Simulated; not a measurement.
## TiMo: the effect of functional

Crystal: TiMo.

```
CELL_PARAMETERS angstrom
1.58288 -2.34458 0.00000
1.58288 2.34458 0.00000
0.00000 0.00000 4.22219
ATOMIC_POSITIONS crystal
Mo 0.00000 0.00000 0.00000
Ti 0.50000 0.50000 0.50000
```

The cell comes from a database or a generator and needn't be the stable form of this composition.

The cell isn't the ideal one: volume scaled by 0.98.

Alike in all runs:

| Property | Result |
| --- | --- |
| Program | unnamed code |
| Task | single point |
| Potentials or basis | all-electron LAPW, scalar-relativistic |
| Basis error allowed | 0.001 eV/atom |
| k mesh | 10 × 10 × 6 |
| Occupations | fermi-dirac, width 0.05 eV |
| Spin | no spin polarisation |

```csv
functional,cutoff,pressure (GPa)
LDA,265 eV (chosen from the basis error),-8.2
PBEsol,266 eV (chosen from the basis error),?
r2SCAN,266 eV (chosen from the basis error),1.7
```

Problem. What does the run with functional PBEsol give?

Solution. Pressure -3.2 GPa.

Time and hardware: 3 timed runs behind this (inputs of 2 atoms) needed 19 to 21 s of wall time each, on one thread of Intel Xeon Platinum 8488C (Sapphire Rapids). The hosts were shared with other jobs. The program was a development build.
